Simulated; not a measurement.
## Ti2AlC: energy along a strain

Ti2AlC, P6_3/mmc, a = 3.055 Å, c = 13.718 Å (as given, not relaxed at this level: 0.0 GPa, forces to 0.02 eV/Å). The structure is a Materials Project entry; whether it is the stable form wasn't checked. The program: r2SCAN, PAW, 500 eV, Γ-centred 12×12×4 mesh on 8 atoms, Gaussian smearing 0.15 eV; no spin polarisation. Cell vectors (Å): 3.055 0.000 0.000; -1.527 2.645 0.000; 0.000 0.000 13.718. The cell is strained by x per cent times the pattern (0 0 0 1 0 0) in the order xx yy zz yz xz xy (engineering shears), with fractional coordinates held. y is the free energy over the start, V0 = 13.858 Å³/atom. Symmetry makes y even in x.

| x (%) | y (meV/atom) |
| --- | --- |
| -6.00 | ? |
| -3.00 | 6.01 |
| 0.00 | 0.00 |
| 1.50 | 1.50 |
| 3.75 | 9.39 |
| 4.50 | 13.53 |
| 5.25 | 18.42 |

Fit y = c2 x² + c4 x⁴ to the other rows, get the stiffness along the pattern, and predict the missing energy.

Least squares on the rows shown. y = 0.66736 x² + 3.4895×10⁻⁵ x⁴. The clamped-ion stiffness p·C·p = 2 × 6.674 eV × 160.2 / 13.858 Å³ = 154 GPa, which is C44 in these axes (second derivative at the start, which stands under stress). At x = -6.00 the fit asked for gives 24.07 meV/atom. The run gave 24.07 meV/atom, the same to the digits shown.

The energy rises almost purely quadratically under basal-plane shear along c. The quartic term is positive but contributes so little, even at the largest strain, that it shows near-harmonic behaviour rather than a well-resolved stiffening. The agreement at -6.00 % supports the smooth fit over this range.

The resistance to shear comes largely from directional Ti 3d–C 2p bonding in the carbide slabs, while the Ti–Al bonds between them are weaker. Holding the fractional coordinates imposes the same shear on both regions. Symmetry lets this strain couple to in-plane shifts of the Ti layers against the C and Al planes, and such shifts would move part of the shear from the stiff Ti–C layers into the softer Ti–Al ones. The 154 GPa is therefore an upper bound on the relaxed-ion C44 at this level of theory, and its lying above the usual values for Ti2AlC probably reflects mainly this missing relaxation. The curve says nothing about the ease of basal slip or kinking, which depends on dislocations and localised shear.

Timing: 7 of the runs behind this (r2SCAN single point; inputs of 8 atoms) needed 18 to 51 s of wall time each (median 45 s), on 2 threads of AMD EPYC 7R43 (Zen 3) or Arm Neoverse V2. Launch command: `dft run input.yaml --threads 2 --pin off --max-ram 5120MiB --backend cpu --events-out ev --progress --plain --runs-dir out`. The hosts were shared, and the program was a development build.
